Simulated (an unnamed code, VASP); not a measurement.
## Si12ClO23 (Cl_O): VASP beside the unnamed code

One calculation is typed for both programs; each brings its own data sets. How far apart do they land? The cell is taken from a series of runs on this material, whose earlier steps may have relaxed, scaled, displaced or heated it; both programs get it as it stands.

Program: the unnamed code. Level of theory: plane waves, with VASP 6.6.1 beside it; PBE0. Results are calculated unless marked as measured.

**1. Starting point**

The cell holds 36 atoms: 12 Si, 23 O and 1 Cl. Cell: a = 7.246 Å, b = 7.246 Å, c = 9.737 Å, α = 70.4°, β = 70.4°, γ = 71.2°. It derives from SiO2 (SiO2 (P3_121)). Nearest the centre at fractional (0.543, 0.678, 0.367): Cl36 at 0.50 Å, Si5 at 1.98 Å, Si8 at 2.00 Å, O15 at 2.68 Å, O34 at 2.69 Å, O20 at 2.80 Å, O27 at 2.83 Å, O13 at 2.83 Å.

As a file:

```xyz
36
Lattice="-2.4342 4.2161 5.3669 4.8684 0.0000 5.3669 4.8684 8.4323 0.0000" Properties=species:S:1:pos:R:3 pbc="T T T"
Si    3.7608    6.4345   10.6345
Si    1.3272    2.2256    5.4414
Si    3.6938    2.0048    3.5544
Si    1.3278    6.1786    3.4639
Si    4.9135    3.9275    7.2539
Si   -0.2031    4.2273    7.1294
Si    8.6098    6.5249    5.3653
Si    3.7015    6.8051    5.1583
Si    6.1755    6.2320    3.5961
Si    3.7850   10.1907    3.7010
Si    7.1675    8.4094    7.1899
Si    2.2117    8.5427    7.1947
O     2.8593    6.1261    3.9777
O     2.7520    5.9692    9.4773
O     5.6940    3.6340    5.8915
O     0.7121    3.6224    5.9471
O     3.7384    3.1144    2.3725
O     3.9922    2.7428    7.7911
O     1.3100    1.1573    1.1116
O     0.9294    4.6871    2.9784
O     0.7203    4.8340    8.3070
O     2.7611    2.5194    4.7650
O     0.3750    6.6417    4.6754
O     5.2290    9.9455    4.3606
O     5.2196   10.2265    9.5394
O     8.0985    7.9358    5.9568
O     3.1882    8.0809    5.9638
O     6.1502    7.3102    2.3982
O     6.1280    7.2423    7.6228
O     3.6886    5.4604    1.2156
O     6.3269    9.6932    6.7234
O     3.2009    8.7925    3.1279
O     3.1416    9.0609    8.4080
O     5.2581    6.7962    4.8272
O     2.8006   10.8894    4.7712
Cl    3.2940    5.2338    6.6376
```

**2. The unnamed code: single point, PBE0**

The unnamed code runs on its default PAW (the set named soft_2) files.

With cell and atoms fixed, the geometry can't cause a difference; cores, projectors, grids and the points listed under the comparison can.

input.yaml

```yaml
crystal:
  checkpoint: "../q0_M1.relax.run"
  host: checkpoint
basis:
  ecutwfc: 420
  xc_grid: 2
hamiltonian:
  xc: pbe0
kpoints:
  mp_grid: { grid: [1, 1, 1] }
magnetization:
  spin_polarized: true
  initial_magnetization: 1
  spin_locking: { lock_magnetization: hard }
scf:
  occupations: { method: fixed }
  max_iter: 60
output:
  forces: true
  charged_corrections:
    epsilon: [2.49, 2.49, 2.52]
    static_epsilon: [4.62, 4.62, 4.85]
    defect_position: [0.542682, 0.678207, 0.36652]
  eigenvalues: true
  eigenstates: { localisation: true }
  populations: true
  efg: {}
  write_density: true
  write_potential: true
  volumetric_format: npy
checkpoint:
  write: "../q0_M1.hyb.run"
  compress: false
  write_wavefunctions: false
  write_every: 100000
```

Started as:

```
> dft run input.yaml --threads 4 --pin off --max-ram 9420MiB --backend cpu --events-out ev --progress --plain --runs-dir out
```

Numbers of over 12 decimals in the logs are rounded to 6 here.

What it wrote:

```text
crystal.checkpoint: the structure is that of <dir>, a `relax` run, at its step 11: its result, under lda at a charge of 0 e; 36 atoms read, 0 with a starting moment; this deck's functional is pbe0; no density is read with it (checkpoint.read); crystal.structure_sha256 for this input is
Engine: dft, aarch64-unknown-linux-gnu
Pseudopotentials: kind: paw
Pseudopotential: Si, paw, valence charge 4, recommended cutoff 420 eV (normal), Si.paw
Pseudopotential: O, paw, valence charge 6, recommended cutoff 420 eV (normal), O.paw
Pseudopotential: Cl, paw, valence charge 7, recommended cutoff 420 eV (normal), Cl.paw
Functional definition: PBE0
  parameter a = 0.25
  parameter kappa = 0.804
  parameter beta = 0.066725
  exchange = (1 - a)*pbe_x(kappa = kappa, mu = beta*pi^2/3) + a*exact_x
  correlation = pbe_c(beta = beta)
davidson cushion auto → on  (no smearing: the cushion is to keep the highest requested band from converging to the state above it; pin scf.eigensolver.cushion to override)
Crystal: 36 atoms, lattice volume = 440.639 Å³
Basis set: ecut = 420 eV, 8653 PW (Γ), exchange–correlation on 100×100×144 points (8 copies of the dense FFT grid, shifted against one another)
Bands: 133, of which v1, the nominal top of the filled ones, is band 97 counted from 1 (96 counted from 0)
Symmetry: 1 space group operations
Space group: P1 (ITA 1), of the structure as read, at distance tolerance 7.6e-5 Å
Magnetic group: BNS 1.1 (UNI 1), of the structure as read, at distance tolerance 7.6e-5 Å
k-points: 1
Non-local potential: Si, projectors of the file, l = 0: 2, l = 1: 2, l = 2: 2
Non-local potential: O, projectors of the file, l = 0: 2, l = 1: 2, l = 2: 1
Non-local potential: Cl, projectors of the file, l = 0: 2, l = 1: 2, l = 2: 2
PAW form: soft (Blöchl's): semilocal exchange-correlation on the pseudo side does not see the compensation charge
PAW frozen core: Si, regenerated for the run's functional, and the local potential with it (the file was generated under x = pbe(κ = 0.804, μ = 0.219515), c = pbe(β = 0.066725))
PAW frozen core: O, regenerated for the run's functional, and the local potential with it (the file was generated under x = pbe(κ = 0.804, μ = 0.219515), c = pbe(β = 0.066725))
PAW frozen core: Cl, regenerated for the run's functional, and the local potential with it (the file was generated under x = pbe(κ = 0.804, μ = 0.219515), c = pbe(β = 0.066725))
PAW one-centre angular grid: Si, 110 points (default); XC on 64 Gauss nodes
PAW one-centre angular grid: O, 110 points (default); XC on 64 Gauss nodes
PAW one-centre angular grid: Cl, 110 points (default); XC on 64 Gauss nodes
Initial density: superposition of atomic densities (chi_scale 0.1, normalization cell, long waves kept (reshape's long-wave potential 0.19 eV rms))
Starting moments: Σ|m| = 1 μB on 36 of 36 sites
Initial wavefunctions: pseudopotential atomic-orbital guess
Functional: x = pbe(κ = 0.804, μ = 0.219515), c = pbe(β = 0.066725), warm-up for x = 0.75 pbe(κ = 0.804, μ = 0.219515) + 0.25 exact, c = pbe(β = 0.066725)
iter 1 solved again at ethr=3.45e-2 eV; its pass at ethr=1.00e-1 eV (dr2=6.66e1 eV) is discarded
SCF iter   1: F=—  HF=-21814.986652 eV  |F-HF|=—  |Δ(HF+E_count)|=         —  Δρ=6.53e-2 (↑6.34e-2 ↓6.53e-2)  dr2=6.60e1  dr2_m=1.27e-2  M=1.000 μB ∫|m|=1.002 μB  β_m=0.30  ethr=3.45e-2  ⟨swp⟩=2.5  Hψ=1563  notcnv=0
preconditioner: auto → none  [insulator: Δε(μ)=1.645 eV  Ē_g=14.297 eV  n_scr=102 (ndim 8)  ℏωp=21.4 eV  f_vac=0.004]
SCF iter   2: F=—  HF=-21796.051563 eV  |F-HF|=—  |Δ(HF+E_count)|=    1.89e1  Δρ=2.42e-2 (↑2.29e-2 ↓2.42e-2)  dr2=7.18e0  dr2_m=1.17e-2  M=1.000 μB ∫|m|=1.008 μB  β_m=0.36  ethr=3.42e-2  ⟨swp⟩=2.0  Hψ=586  notcnv=0
SCF iter   3: F=—  HF=-21795.599709 eV  |F-HF|=—  |Δ(HF+E_count)|=   4.52e-1  Δρ=1.35e-2 (↑1.32e-2 ↓1.35e-2)  dr2=1.09e0  dr2_m=2.99e-3  M=1.000 μB ∫|m|=1.022 μB  β_m=0.57  ethr=3.72e-3  ⟨swp⟩=4.0  Hψ=793  notcnv=0
SCF iter   4: F=—  HF=-21795.808587 eV  |F-HF|=—  |Δ(HF+E_count)|=   2.09e-1  Δρ=3.80e-3 (↑3.80e-3 ↓3.69e-3)  dr2=3.17e-1  dr2_m=3.03e-3  M=1.000 μB ∫|m|=1.038 μB  β_m=0.49  ethr=5.64e-4  ⟨swp⟩=3.0  Hψ=662  notcnv=0
SCF iter   5: F=—  HF=-21795.747488 eV  |F-HF|=—  |Δ(HF+E_count)|=   6.11e-2  Δρ=1.65e-3 (↑1.49e-3 ↓1.65e-3)  dr2=4.44e-2  dr2_m=7.57e-5  M=1.000 μB ∫|m|=1.045 μB  β_m=0.47  ethr=1.64e-4  ⟨swp⟩=3.0  Hψ=656  notcnv=0
SCF iter   6: F=—  HF=-21795.736474 eV  |F-HF|=—  |Δ(HF+E_count)|=   1.10e-2  Δρ=5.47e-4 (↑4.75e-4 ↓5.47e-4)  dr2=4.47e-3  dr2_m=6.20e-5  M=1.000 μB ∫|m|=1.047 μB  β_m=0.68  ethr=2.30e-5  ⟨swp⟩=3.0  Hψ=614  notcnv=0
SCF iter   7: F=—  HF=-21795.736271 eV  |F-HF|=—  |Δ(HF+E_count)|=   2.03e-4  Δρ=3.82e-4 (↑3.82e-4 ↓3.40e-4)  dr2=2.25e-3  dr2_m=1.23e-5  M=1.000 μB ∫|m|=1.050 μB  β_m=0.53  ethr=2.32e-6  ⟨swp⟩=4.0  Hψ=893  notcnv=0
[...]
electrostatic potential = -619.846591 V   contact ρ = 2151.476392 e/Å³   contact ρ_s (e/Å³): all electrons +1.756295, valence +1.717808
  atom  13  O  V_zz =    +8.901096   η = 0.2293   by run symmetry: allowed
            electrostatic potential = -620.035646 V   contact ρ = 2150.423485 e/Å³   contact ρ_s (e/Å³): all electrons +0.642230, valence +0.624059
  atom  14  Cl V_zz =   +18.599949   η = 0.8127   by run symmetry: allowed
            electrostatic potential = -1773.508605 V   contact ρ = 24076.195287 e/Å³   contact ρ_s (e/Å³): all electrons +5.212398, valence +5.157235
  atom  15  O  V_zz =    +8.979720   η = 0.4300   by run symmetry: allowed
            electrostatic potential = -619.673076 V   contact ρ = 2151.661046 e/Å³   contact ρ_s (e/Å³): all electrons +1.920656, valence +1.875495
  atom  16  O  V_zz =    +9.125646   η = 0.2530   by run symmetry: allowed
            electrostatic potential = -620.024069 V   contact ρ = 2150.294416 e/Å³   contact ρ_s (e/Å³): all electrons +0.597891, valence +0.580933
  atom  17  O  V_zz =    +8.990991   η = 0.2586   by run symmetry: allowed
            electrostatic potential = -619.987282 V   contact ρ = 2150.423285 e/Å³   contact ρ_s (e/Å³): all electrons +0.626519, valence +0.609081
  atom  18  O  V_zz =    +8.986392   η = 0.3028   by run symmetry: allowed
            electrostatic potential = -619.897389 V   contact ρ = 2150.707893 e/Å³   contact ρ_s (e/Å³): all electrons +1.013246, valence +0.983662
  atom  19  Si V_zz =    +0.949680   η = 0.6180   by run symmetry: allowed
            electrostatic potential = -1355.319859 V   contact ρ = 12788.227283 e/Å³   contact ρ_s (e/Å³): all electrons +0.342520, valence +0.339302
  atom  20  Si V_zz =    +8.121020   η = 0.1676   by run symmetry: allowed
            electrostatic potential = -1354.666874 V   contact ρ = 12790.995362 e/Å³   contact ρ_s (e/Å³): all electrons +2.739062, valence +2.723330
  atom  21  Si V_zz =    +1.203518   η = 0.9233   by run symmetry: allowed
            electrostatic potential = -1355.241320 V   contact ρ = 12788.415648 e/Å³   contact ρ_s (e/Å³): all electrons +0.470503, valence +0.466363
  atom  22  Si V_zz =    +1.434856   η = 0.3788   by run symmetry: allowed
            electrostatic potential = -1355.217534 V   contact ρ = 12788.583715 e/Å³   contact ρ_s (e/Å³): all electrons +0.642276, valence +0.636866
  atom  23  Si V_zz =    +0.752647   η = 0.4766   by run symmetry: allowed
            electrostatic potential = -1355.282838 V   contact ρ = 12788.452814 e/Å³   contact ρ_s (e/Å³): all electrons +0.426144, valence +0.422263
  atom  24  Si V_zz =    +1.624363   η = 0.7026   by run symmetry: allowed
            electrostatic potential = -1355.175914 V   contact ρ = 12788.320020 e/Å³   contact ρ_s (e/Å³): all electrons +0.551541, valence +0.546806
  atom  25  O  V_zz =    +8.686508   η = 0.2632   by run symmetry: allowed
            electrostatic potential = -620.002776 V   contact ρ = 2150.520557 e/Å³   contact ρ_s (e/Å³): all electrons +0.753929, valence +0.732725
  atom  26  O  V_zz =    +8.822221   η = 0.2024   by run symmetry: allowed
            electrostatic potential = -620.006671 V   contact ρ = 2150.304539 e/Å³   contact ρ_s (e/Å³): all electrons +0.649925, valence +0.631929
  atom  27  O  V_zz =    +8.714024   η = 0.2377   by run symmetry: allowed
            electrostatic potential = -619.992204 V   contact ρ = 2150.492585 e/Å³   contact ρ_s (e/Å³): all electrons +0.592350, valence +0.575661
  atom  28  O  V_zz =    +9.075080   η = 0.2261   by run symmetry: allowed
            electrostatic potential = -619.644230 V   contact ρ = 2151.383128 e/Å³   contact ρ_s (e/Å³): all electrons +1.715467, valence +1.681014
  atom  29  O  V_zz =    +8.880094   η = 0.2543   by run symmetry: allowed
            electrostatic potential = -620.014446 V   contact ρ = 2150.435608 e/Å³   contact ρ_s (e/Å³): all electrons +0.600518, valence +0.583419
  atom  30  O  V_zz =    +8.533557   η = 0.3659   by run symmetry: allowed
            electrostatic potential = -619.977382 V   contact ρ = 2151.014781 e/Å³   contact ρ_s (e/Å³): all electrons +0.778552, valence +0.757734
  atom  31  O  V_zz =    +8.778692   η = 0.2758   by run symmetry: allowed
            electrostatic potential = -620.069604 V   contact ρ = 2150.693574 e/Å³   contact ρ_s (e/Å³): all electrons +0.750828, valence +0.730022
  atom  32  O  V_zz =    +8.719075   η = 0.2667   by run symmetry: allowed
            electrostatic potential = -620.084734 V   contact ρ = 2150.466222 e/Å³   contact ρ_s (e/Å³): all electrons +0.648849, valence +0.630505
  atom  33  O  V_zz =    +8.659126   η = 0.4349   by run symmetry: allowed
            electrostatic potential = -619.864534 V   contact ρ = 2150.962718 e/Å³   contact ρ_s (e/Å³): all electrons +0.992656, valence +0.964506
  atom  34  O  V_zz =    +8.944300   η = 0.2882   by run symmetry: allowed
            electrostatic potential = -619.962996 V   contact ρ = 2150.591620 e/Å³   contact ρ_s (e/Å³): all electrons +0.766155, valence +0.745082
  atom  35  O  V_zz =    +8.949755   η = 0.1620   by run symmetry: allowed
            electrostatic potential = -619.665930 V   contact ρ = 2151.255112 e/Å³   contact ρ_s (e/Å³): all electrons +1.078525, valence +1.051905
  atom  36  O  V_zz =    +9.161744   η = 0.2482   by run symmetry: allowed
            electrostatic potential = -619.955185 V   contact ρ = 2150.518843 e/Å³   contact ρ_s (e/Å³): all electrons +0.734487, valence +0.714225
--- Band table (eV) ---
  k-point 0 ↑: bands = [... 93 lower, 1.1590, 1.1835, 1.2230, 8.5016, 10.9107, 11.1662, 12.0698, 12.4938, ... 32 higher]
  k-point 0 ↓: bands = [... 93 lower, 1.1746, 1.2011, 1.2420, 9.8151, 11.2734, 11.4669, 12.3224, 12.6643, ... 32 higher]
--- Löwdin populations: 36 sites ---
  site symbol       q [e]    m [muB]
     0     Si      2.1765     0.0407
     1     Si      2.1737     0.0296
     2     Si      2.1827     0.0296
     3     Si      2.1851     0.0482
     4     Si      2.3687     0.1571
     5     Si      2.1724     0.0281
     6      O      6.8078     0.0202
     7      O      6.8222     0.0048
     8      O      6.8000     0.0115
     9      O      6.8205     0.0051
    10      O      6.8190     0.0056
    11      O      6.8111     0.0198
    12      O      6.8181     0.0051
    13     Cl      7.0625     0.0283
    14      O      6.8011     0.0226
    15      O      6.8201     0.0050
    16      O      6.8150     0.0056
    17      O      6.8130     0.0081
    18     Si      2.1686     0.0291
    19     Si      2.3476     0.1294
    20     Si      2.1715     0.0358
    21     Si      2.1886     0.0421
    22     Si      2.1745     0.0327
    23     Si      2.1783     0.0388
[...]
28      O      6.8188     0.0044
    29      O      6.8156     0.0067
    30      O      6.8158     0.0067
    31      O      6.8153     0.0050
    32      O      6.8164     0.0079
    33      O      6.8127     0.0064
    34      O      6.7936     0.0085
    35      O      6.8109     0.0064
  spilling = 0.014261 (of n_electrons = 193.000000)
```

Run time: 56 s. Hardware: 4 threads of Arm Neoverse V1, shared host; peak memory 1.1 GiB.

The column dr2 measures how far the density is from self-consistency, as an energy; F and HF (Harris–Foulkes) agree once it is small.

[end of part 1 of 2]

[Lines on the potential files, build, host, timing and source positions are cut from VASP's logs without a mark.]

[Logs are printed without paths, hosts, clocks, repeated set-up lines and the standing remarks that a program may print on its own settings, such as how far it seeks lower states.]

[Hosts, paths, dates, database ids (printed as entryN), source tags and the programs' standing remarks are cut or masked in the printed files.]

[VASP runs that did not converge can be left out without a line of their own.]
